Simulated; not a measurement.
All-electron card of ZrIr3

```
Zr Ir
1.0
     3.94000    0.00000    0.00000
     0.00000    3.94000    0.00000
     0.00000    0.00000    3.94000
Zr Ir
1 3
Cartesian
  0.0000 0.0000 0.0000
  0.0000 1.9700 1.9700
  1.9700 0.0000 1.9700
  1.9700 1.9700 0.0000
```

Atoms are numbered in the order listed.

The cell comes from COD entry 1523584, which wasn't checked; take it as a given geometry.

Spin polarisation is left out, and whether a magnetic state lies lower isn't shown here.

Spin–orbit coupling is left out, though it moves levels of the heavy atoms by tenths of an eV or more.

Methods: DFT, PBE, all-electron LAPW, scalar-relativistic; DFT, PBE, PAW with the program's default frozen-core files, scalar-relativistic.

For LAPW: a Γ-centred 9×9×9 k mesh, Fermi–Dirac smearing of 0.03 eV, basis error target 1 meV/atom, no spin polarisation. PAW takes a cutoff of 420 eV at this cell. The runs share mesh, smearing and spin set-up. Values come from LAPW unless marked.

```json
{
 "Density of states at the Fermi level (0.2 eV bin)": "2.80 states/eV per cell",
 "Band gap": "none: with an odd electron count and no spin polarisation the bands can't all be full, a metal in this set-up (spin order or a larger cell could open a gap)",
 "Pressure at this cell": "79.2 kbar",
 "Volume per atom": "103.2 bohr³"
}
```

(1) Give the computed value. Löwdin charges (with 0.55 e of the cell spilling out of the atomic basis, so their sizes and signs hang on that basis).

(2) Bader charges (from the PAW run): what does the calculation give?

## Answers

(1) Zr1 -0.05, Ir2 0.20 e.

(2) Zr1 +1.73, Ir2 -0.58 e.

Of two timed runs behind this (inputs of 4 atoms), the shorter took 32 s of wall time and the longer 2.6 min, on one thread (processor not recorded). Launch command: `dft run input.yaml --threads 1 --pin off --max-ram 3072MiB --backend cpu --events-out ev --progress --plain --runs-dir out`. The program was a development build.
